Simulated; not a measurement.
# Te2W: an axial (c/a) deformation path

Aim: for Te2W, follow an axial (c/a) deformation at fixed volume.

Program: an electronic-structure code. Level of theory: DFT LDA, scalar-relativistic, plane waves, PAW. These are calculated values, not measurements.

1 further run of the same task is left out (set aside as unsound or not needed).

**1. The system as given**

The structure is hexagonal, space group P-6m2 (No. 187). Conventional cell: a = 3.561 Å, b = 3.561 Å, c = 17.382 Å, α = 90.00°, β = 90.00°, γ = 120.00°. Te (site symmetry 3m) is surrounded by 3 W at 2.73 Å. Around W (site symmetry -6m2) lie 6 Te at 2.73 Å.

As a file:

```
CELL_PARAMETERS angstrom
3.56060 0.00000 0.00000
-1.78030 3.08357 0.00000
0.00000 0.00000 17.38239
ATOMIC_POSITIONS crystal
Te 0.33333 0.66667 0.89683
Te 0.33333 0.66667 0.10317
W 0.00000 0.00000 0.00000
```

Source of the structure: the Materials Project (structure only).

**2. Probe: one point at the start**

The input, input.yaml:

```yaml
crystal:
  lattice:
    - [3.560595159, 0.0, 0.0]
    - [-1.7802975795, 3.0835658603, 0.0]
    - [0.0, 0.0, 17.38239018]
  atoms:
    - { symbol: Te, position: [0.33333333, 0.66666667, 0.89683313] }
    - { symbol: Te, position: [0.33333333, 0.66666667, 0.10316687] }
    - { symbol: W, position: [0.0, 0.0, 0.0] }
basis:
  ecutwfc: 420
kpoints:
  mp_grid: { grid: [6, 6, 1] }
hamiltonian:
  xc: lda
scf:
  occupations: { method: gaussian, width: 0.1 }
output:
  forces: true
  stress: true
  eigenvalues: true
```

Output (excerpt; [...] marks lines left out):

```text
Warning: RAYON_NUM_THREADS=1 ignored (pool sized by the plan → 1); use --threads N
[...]
Pseudopotentials: kind: paw
Pseudopotential: Te, paw, valence charge 16, recommended cutoff 420 eV (normal), Te.paw
Pseudopotential: W, paw, valence charge 14, recommended cutoff 420 eV (normal), W.paw
Functional definition: SPW92
[...]
Crystal: 3 atoms, lattice volume = 190.847 Å³
Basis set: ecut = 420 eV, 3677 PW (Γ)
Bands: 28, of which v1, the nominal top of the filled ones, is band 23 counted from 1 (22 counted from 0)
Symmetry: 12 space group operations
Space group: P-6m2 (ITA 187), of the structure as read, at distance tolerance 5.8e-5 Å
k-points: 7 of 36 (time reversal used)
[...]
SCF iter   1: F=—  HF=-23784.315769 eV  |F-HF|=—  |Δ(HF+E_count)|=         —  Δρ=4.32e-3  dr2=2.74e-2  ethr=1.77e-3  ⟨swp⟩=8.1  Hψ=957  notcnv=0
[...]
SCF iter   7: F=-23784.312464 eV  HF=-23784.312464 eV  |F-HF|=4.02e-8  |Δ(HF+E_count)|=   9.86e-7  Δρ=4.25e-6  dr2=5.68e-8  ethr=2.17e-10  ⟨swp⟩=6.7  Hψ=965  notcnv=0
[...]
SCF converged after 7 iterations
Free energy (F): -23784.312464 eV
[...]
E sigma→0 (E₀):  -23784.312464 eV
Fermi energy:    2.375963 eV
[...]
--- Forces (eV/Å), atoms counted from 1 ---
  atom   1  Te    -0.00000000    -0.00000000     0.39688868
  atom   2  Te    -0.00000000    -0.00000000    -0.39688868
  atom   3  W      0.00000000     0.00000000     0.00000000
[...]
--- Stress (GPa, compression-positive) ---
       -2.036737      -0.000000      -0.000000
       -0.000000      -2.036737       0.000000
       -0.000000       0.000000      -1.195263
  P = ⅓ Tr σ = -1.7562 GPa (-17.562 kbar)
--- Band table (eV; the first three rows and the last of 7) ---
  k-point 0: bands = ["-71.9578", "-36.1920", "-36.1721", "-36.1721", "-34.5777", "-34.5777", "-34.5660", "-34.5660", "-34.5202", "-34.5202", "-34.5110", "-34.5083", "-34.5083", "-34.5008", "-11.1612", "-9.9609", "-3.6477", "0.0050", "0.0050", "0.0107", "0.9305", "0.9305", "1.4354", [...]
[...]
```

Wall time 4.7 s (1 thread of an Arm CPU, shared host); peak memory 0.34 GiB.

The cell is taken as given, not relaxed at this level.

**3. The reference: the undisturbed cell on the scan's mesh**

The input, input.yaml:

```yaml
crystal:
  lattice:
    - [3.560595159, 0.0, 0.0]
    - [-1.7802975795, 3.0835658603, 0.0]
    - [0.0, 0.0, 17.38239018]
  atoms:
    - { symbol: Te, position: [0.3333333333, 0.6666666667, 0.89683313] }
    - { symbol: Te, position: [0.3333333333, 0.6666666667, 0.10316687] }
    - { symbol: W, position: [0.0, 0.0, 0.0] }
basis:
  ecutwfc: 420
kpoints:
  mp_grid: { grid: [12, 12, 2] }
hamiltonian:
  xc: lda
scf:
  occupations: { method: gaussian, width: 0.05 }
output:
  forces: true
  stress: true
  eigenvalues: true
```

Output (excerpt; [...] marks lines left out):

```text
Warning: RAYON_NUM_THREADS=1 ignored (pool sized by the plan → 1); use --threads N
[...]
[... 4 set-up lines as earlier in the session ...]
[...]
Crystal: 3 atoms, lattice volume = 190.847 Å³
Basis set: ecut = 420 eV, 3677 PW (Γ)
Bands: 28, of which v1, the nominal top of the filled ones, is band 23 counted from 1 (22 counted from 0)
[... 2 set-up lines as earlier in the session ...]
k-points: 38 of 288 (time reversal used)
[...]
SCF iter   1: F=—  HF=-23784.319312 eV  |F-HF|=—  |Δ(HF+E_count)|=         —  Δρ=4.28e-3  dr2=2.75e-2  ethr=1.77e-3  ⟨swp⟩=9.3  Hψ=5520  notcnv=0
[...]
SCF iter   7: F=-23784.316250 eV  HF=-23784.316250 eV  |F-HF|=3.52e-8  |Δ(HF+E_count)|=   7.76e-7  Δρ=4.49e-6  dr2=5.92e-8  ethr=2.17e-10  ⟨swp⟩=6.2  Hψ=5261  notcnv=0
[...]
SCF converged after 7 iterations
Free energy (F): -23784.316250 eV
[...]
E sigma→0 (E₀):  -23784.316250 eV
Fermi energy:    2.375453 eV
[...]
--- Forces (eV/Å), atoms counted from 1 ---
  atom   1  Te    -0.00000000    -0.00000000     0.40242935
  atom   2  Te    -0.00000000    -0.00000000    -0.40242935
  atom   3  W      0.00000000     0.00000000     0.00000000
[...]
--- Stress (GPa, compression-positive) ---
       -2.034614      -0.000000      -0.000000
       -0.000000      -2.034614       0.000000
       -0.000000       0.000000      -1.212044
  P = ⅓ Tr σ = -1.7604 GPa (-17.604 kbar)
--- Band table (eV; the first three rows and the last of 38) ---
  k-point 0: bands = ["-71.9592", "-36.1894", "-36.1752", "-36.1752", "-34.5782", "-34.5782", "-34.5665", "-34.5665", "-34.5207", "-34.5207", "-34.5115", "-34.5088", "-34.5088", "-34.5013", "-11.1611", "-9.9609", "-3.6478", "0.0038", "0.0038", "0.0106", "0.9308", "0.9308", "1.4363", [...]
[...]
```

Wall time 23 s (1 thread of an Arm CPU, shared host); peak memory 0.43 GiB.

The reference gives a free energy of -23784.3163 eV, pressure -1.76 GPa, largest force 0.402 eV/Å and gap on the mesh 1.01 eV.

**4. Setting up an axial (c/a) deformation path**

At fixed volume and fractional coordinates, lengths along (0.000, 0.000, 1.000) are scaled against those across it; ρ is that ratio over its starting value.

**5. ρ = 0.850**

input.yaml, as its differences from that of step 3:

```diff
@@ -2,5 +2,5 @@
   lattice:
-    - [3.560595159, 0.0, 0.0]
-    - [-1.7802975795, 3.0835658603, 0.0]
-    - [0.0, 0.0, 17.38239018]
+    - [3.7588034933, 0.0, 0.0]
+    - [-1.8794017466, 3.255219313, 0.0]
+    - [0.0, 0.0, 15.5975161765]
   atoms:
```

Output (excerpt; [...] marks lines left out):

```text
Warning: RAYON_NUM_THREADS=1 ignored (pool sized by the plan → 1); use --threads N
[...]
[... 4 set-up lines as earlier in the session ...]
[...]
Crystal: 3 atoms, lattice volume = 190.847 Å³
Basis set: ecut = 420 eV, 3761 PW (Γ)
Bands: 28, of which v1, the nominal top of the filled ones, is band 23 counted from 1 (22 counted from 0)
[... 2 set-up lines as earlier in the session ...]
k-points: 38 of 288 (time reversal used)
[...]
SCF iter   1: F=—  HF=-23783.796392 eV  |F-HF|=—  |Δ(HF+E_count)|=         —  Δρ=4.35e-3  dr2=1.76e-2  ethr=1.77e-3  ⟨swp⟩=8.7  Hψ=5259  notcnv=0
[...]
SCF iter   7: F=-23783.797760 eV  HF=-23783.797760 eV  |F-HF|=3.59e-8  |Δ(HF+E_count)|=   3.73e-7  Δρ=3.64e-6  dr2=7.05e-8  ethr=2.17e-10  ⟨swp⟩=11.0  Hψ=6022  notcnv=0
[...]
SCF converged after 7 iterations
Free energy (F): -23783.797760 eV
[...]
E sigma→0 (E₀):  -23783.797362 eV
Entropy (-TS):   -0.000796 eV (-0.265 meV/atom)
Fermi energy:    1.894406 eV
[...]
--- Forces (eV/Å), atoms counted from 1 ---
  atom   1  Te    -0.00000000    -0.00000000    -1.47083553
  atom   2  Te    -0.00000000    -0.00000000     1.47083553
  atom   3  W      0.00000000     0.00000000     0.00000000
[...]
--- Stress (GPa, compression-positive) ---
       -3.089580       0.000000       0.000000
        0.000000      -3.089580       0.000000
        0.000000       0.000000       3.973528
  P = ⅓ Tr σ = -0.7352 GPa (-7.352 kbar)
--- Band table (eV; the first three rows and the last of 38) ---
[...]
```

Run time: 25 s. Hardware: 1 thread of an Arm CPU, shared host; peak memory 0.44 GiB.

**6. At ρ = 1.200**

input.yaml, as its differences from that of step 5:

```diff
@@ -2,5 +2,5 @@
   lattice:
-    - [3.7588034933, 0.0, 0.0]
-    - [-1.8794017466, 3.255219313, 0.0]
-    - [0.0, 0.0, 15.5975161765]
+    - [3.3506483289, 0.0, 0.0]
+    - [-1.6753241644, 2.901746572, 0.0]
+    - [0.0, 0.0, 19.6289465129]
   atoms:
```

Output (excerpt; [...] marks lines left out):

```text
[...]
SCF converged after 7 iterations
Free energy (F): -23783.882021 eV
[...]
E sigma→0 (E₀):  -23783.882021 eV
Fermi energy:    2.650794 eV
[...]
--- Forces (eV/Å), atoms counted from 1 ---
  atom   1  Te     0.00000000    -0.00000000     2.10514484
  atom   2  Te     0.00000000    -0.00000000    -2.10514484
  atom   3  W     -0.00000000     0.00000000     0.00000000
[...]
--- Stress (GPa, compression-positive) ---
       -0.141712       0.000000       0.000000
        0.000000      -0.141712       0.000000
        0.000000       0.000000      -7.157795
  P = ⅓ Tr σ = -2.4804 GPa (-24.804 kbar)
--- Band table (eV; the first three rows and the last of 38) ---
[...]
```

It took 26 s on 1 thread of an Arm CPU, shared host; peak memory 0.44 GiB.

**7. ρ = 0.920**

input.yaml, as its differences from that of step 6:

```diff
@@ -2,5 +2,5 @@
   lattice:
-    - [3.3506483289, 0.0, 0.0]
-    - [-1.6753241644, 2.901746572, 0.0]
-    - [0.0, 0.0, 19.6289465129]
+    - [3.6609459856, 0.0, 0.0]
+    - [-1.8304729928, 3.1704722254, 0.0]
+    - [0.0, 0.0, 16.4425073932]
   atoms:
```

Output (excerpt; [...] marks lines left out):

```text
Warning: RAYON_NUM_THREADS=1 ignored (pool sized by the plan → 1); use --threads N
[...]
[... 4 set-up lines as earlier in the session ...]
[...]
Crystal: 3 atoms, lattice volume = 190.847 Å³
Basis set: ecut = 420 eV, 3691 PW (Γ)
Bands: 28, of which v1, the nominal top of the filled ones, is band 23 counted from 1 (22 counted from 0)
[... 2 set-up lines as earlier in the session ...]
k-points: 38 of 288 (time reversal used)
[...]
SCF iter   1: F=—  HF=-23784.153323 eV  |F-HF|=—  |Δ(HF+E_count)|=         —  Δρ=4.23e-3  dr2=2.26e-2  ethr=1.77e-3  ⟨swp⟩=8.9  Hψ=5307  notcnv=0
[...]
SCF iter   7: F=-23784.152284 eV  HF=-23784.152284 eV  |F-HF|=2.18e-8  |Δ(HF+E_count)|=   5.63e-7  Δρ=3.92e-6  dr2=4.84e-8  ethr=2.17e-10  ⟨swp⟩=8.0  Hψ=4928  notcnv=0
[...]
SCF converged after 7 iterations
Free energy (F): -23784.152284 eV
[...]
E sigma→0 (E₀):  -23784.152284 eV
Fermi energy:    2.016769 eV
[...]
--- Forces (eV/Å), atoms counted from 1 ---
  atom   1  Te     0.00000000    -0.00000000    -0.52687817
  atom   2  Te     0.00000000    -0.00000000     0.52687817
  atom   3  W     -0.00000000     0.00000000     0.00000000
[...]
--- Stress (GPa, compression-positive) ---
       -2.615147       0.000000       0.000000
       -0.000000      -2.615147       0.000000
        0.000000       0.000000       1.500382
  P = ⅓ Tr σ = -1.2433 GPa (-12.433 kbar)
--- Band table (eV; the first three rows and the last of 38) ---
  k-point 0: bands = ["-72.0881", "-36.3602", "-36.3602", "-36.2765", "-34.6558", "-34.6558", "-34.6409", "-34.6409", "-34.5978", "-34.5978", "-34.5901", "-34.5858", "-34.5858", "-34.5701", "-11.2136", "-9.7340", "-3.5615", "-0.5405", "-0.5405", "0.4397", "0.5105", "0.5105", "1.7024", [...]
[...]
```

Run time: 24 s. Hardware: 1 thread of an Arm CPU, shared host; peak memory 0.44 GiB.

**8. ρ = 1.100**

input.yaml, as its differences from that of step 7:

```diff
@@ -2,5 +2,5 @@
   lattice:
-    - [3.6609459856, 0.0, 0.0]
-    - [-1.8304729928, 3.1704722254, 0.0]
-    - [0.0, 0.0, 16.4425073932]
+    - [3.4492528779, 0.0, 0.0]
+    - [-1.7246264389, 2.9871406163, 0.0]
+    - [0.0, 0.0, 18.5227138562]
   atoms:
```

Output (excerpt; [...] marks lines left out):

```text
[...]
SCF converged after 7 iterations
Free energy (F): -23784.230793 eV
[...]
E sigma→0 (E₀):  -23784.230793 eV
Fermi energy:    2.566827 eV
[...]
--- Forces (eV/Å), atoms counted from 1 ---
  atom   1  Te     0.00000000    -0.00000000     1.35144623
  atom   2  Te     0.00000000    -0.00000000    -1.35144623
  atom   3  W     -0.00000000     0.00000000     0.00000000
[...]
--- Stress (GPa, compression-positive) ---
       -1.209450       0.000000       0.000000
        0.000000      -1.209450       0.000000
        0.000000       0.000000      -4.336121
  P = ⅓ Tr σ = -2.2517 GPa (-22.517 kbar)
--- Band table (eV; the first three rows and the last of 38) ---
  k-point 0: bands = ["-71.8126", "-36.0903", "-35.9559", "-35.9559", "-34.5012", "-34.5012", "-34.4932", "-34.4932", "-34.4446", "-34.4446", "-34.4409", "-34.4359", "-34.4347", "-34.4347", "-11.1760", "-10.2389", "-3.7629", "-0.4580", "0.6259", "0.6259", "1.0899", "1.4983", "1.4983", [...]
[...]
```

Wall time 21 s (1 thread of an Arm CPU, shared host); peak memory 0.43 GiB.

**9. Point ρ = 0.960**

input.yaml, as its differences from that of step 8:

```diff
@@ -2,5 +2,5 @@
   lattice:
-    - [3.4492528779, 0.0, 0.0]
-    - [-1.7246264389, 2.9871406163, 0.0]
-    - [0.0, 0.0, 18.5227138562]
+    - [3.6093764969, 0.0, 0.0]
+    - [-1.8046882485, 3.1258117382, 0.0]
+    - [0.0, 0.0, 16.9157133185]
   atoms:
```

Output (excerpt; [...] marks lines left out):

```text
Warning: RAYON_NUM_THREADS=1 ignored (pool sized by the plan → 1); use --threads N
[...]
[... 4 set-up lines as earlier in the session ...]
[...]
Crystal: 3 atoms, lattice volume = 190.847 Å³
Basis set: ecut = 420 eV, 3693 PW (Γ)
Bands: 28, of which v1, the nominal top of the filled ones, is band 23 counted from 1 (22 counted from 0)
[... 2 set-up lines as earlier in the session ...]
k-points: 38 of 288 (time reversal used)
[...]
SCF iter   1: F=—  HF=-23784.265413 eV  |F-HF|=—  |Δ(HF+E_count)|=         —  Δρ=4.24e-3  dr2=2.56e-2  ethr=1.77e-3  ⟨swp⟩=9.1  Hψ=5402  notcnv=0
[...]
SCF iter   7: F=-23784.263211 eV  HF=-23784.263211 eV  |F-HF|=2.59e-8  |Δ(HF+E_count)|=   6.56e-7  Δρ=4.19e-6  dr2=5.23e-8  ethr=2.17e-10  ⟨swp⟩=5.9  Hψ=5277  notcnv=0
[...]
SCF converged after 7 iterations
Free energy (F): -23784.263211 eV
[...]
E sigma→0 (E₀):  -23784.263211 eV
Fermi energy:    2.187856 eV
[...]
--- Forces (eV/Å), atoms counted from 1 ---
  atom   1  Te     0.00000000    -0.00000000    -0.04038312
  atom   2  Te     0.00000000    -0.00000000     0.04038312
  atom   3  W      0.00000000     0.00000000     0.00000000
[...]
--- Stress (GPa, compression-positive) ---
       -2.327661       0.000000       0.000000
        0.000000      -2.327661       0.000000
        0.000000       0.000000       0.118021
  P = ⅓ Tr σ = -1.5124 GPa (-15.124 kbar)
--- Band table (eV; the first three rows and the last of 38) ---
  k-point 0: bands = ["-72.0220", "-36.2666", "-36.2666", "-36.2317", "-34.6151", "-34.6151", "-34.6018", "-34.6018", "-34.5572", "-34.5572", "-34.5479", "-34.5450", "-34.5450", "-34.5336", "-11.1788", "-9.8484", "-3.6045", "-0.2640", "-0.2640", "0.2181", "0.7157", "0.7157", "1.5717", [...]
[...]
```

Run time: 25 s. Hardware: 1 thread of an Arm CPU, shared host; peak memory 0.44 GiB.

**10. ρ = 1.050**

input.yaml, as its differences from that of step 9:

```diff
@@ -2,5 +2,5 @@
   lattice:
-    - [3.6093764969, 0.0, 0.0]
-    - [-1.8046882485, 3.1258117382, 0.0]
-    - [0.0, 0.0, 16.9157133185]
+    - [3.5031561606, 0.0, 0.0]
+    - [-1.7515780803, 3.0338222285, 0.0]
+    - [0.0, 0.0, 17.9570790141]
   atoms:
```

Output (excerpt; [...] marks lines left out):

```text
[...]
SCF converged after 7 iterations
Free energy (F): -23784.309822 eV
[...]
E sigma→0 (E₀):  -23784.309822 eV
Fermi energy:    2.578609 eV
[...]
--- Forces (eV/Å), atoms counted from 1 ---
  atom   1  Te     0.00000000    -0.00000000     0.90295771
  atom   2  Te    -0.00000000    -0.00000000    -0.90295771
  atom   3  W      0.00000000     0.00000000     0.00000000
[...]
--- Stress (GPa, compression-positive) ---
       -1.644729       0.000000       0.000000
        0.000000      -1.644729       0.000000
        0.000000       0.000000      -2.808916
  P = ⅓ Tr σ = -2.0328 GPa (-20.328 kbar)
--- Band table (eV; the first three rows and the last of 38) ---
  k-point 0: bands = ["-71.8847", "-36.1393", "-36.0643", "-36.0643", "-34.5373", "-34.5373", "-34.5275", "-34.5275", "-34.4804", "-34.4804", "-34.4731", "-34.4693", "-34.4693", "-34.4662", "-11.1594", "-10.1004", "-3.7040", "-0.2318", "0.3237", "0.3237", "1.2102", "1.2102", "1.2636", [...]
[...]
```

It took 24 s on 1 thread of an Arm CPU, shared host; peak memory 0.43 GiB.

**11. All points together**

The scan, with free energies counted from the undisturbed cell:

```csv
ρ,ΔE (meV/atom),pressure (GPa),gap on the mesh (eV),space group
0.850,172.8,-0.7,0.00,P-6m2
0.920,54.7,-1.2,0.63,P-6m2
0.960,17.7,-1.5,0.84,P-6m2
1.000,0.0,-1.8,1.01,P-6m2
1.050,2.1,-2.0,1.23,P-6m2
1.100,28.5,-2.3,1.07,P-6m2
1.200,144.7,-2.5,0.53,P-6m2
```

Where the gap reads zero, the mesh chosen for the insulator is on the coarse side.

**12. Outcome**

```
     quantity                        value
highest point  172.8 meV/atom at ρ = 0.850
```

What this shows: No sampled point lies below the undisturbed cell. No further minimum shows among the sampled points. The gap on the mesh, 1.01 eV at the start, reads zero at ρ = 0.850. Spin-orbit coupling is left out, which matters for the bands of Te, W. The cell holds empty space of several Å, a single layer or slab in vacuum, so volume, pressure and the long edge depend on that space.
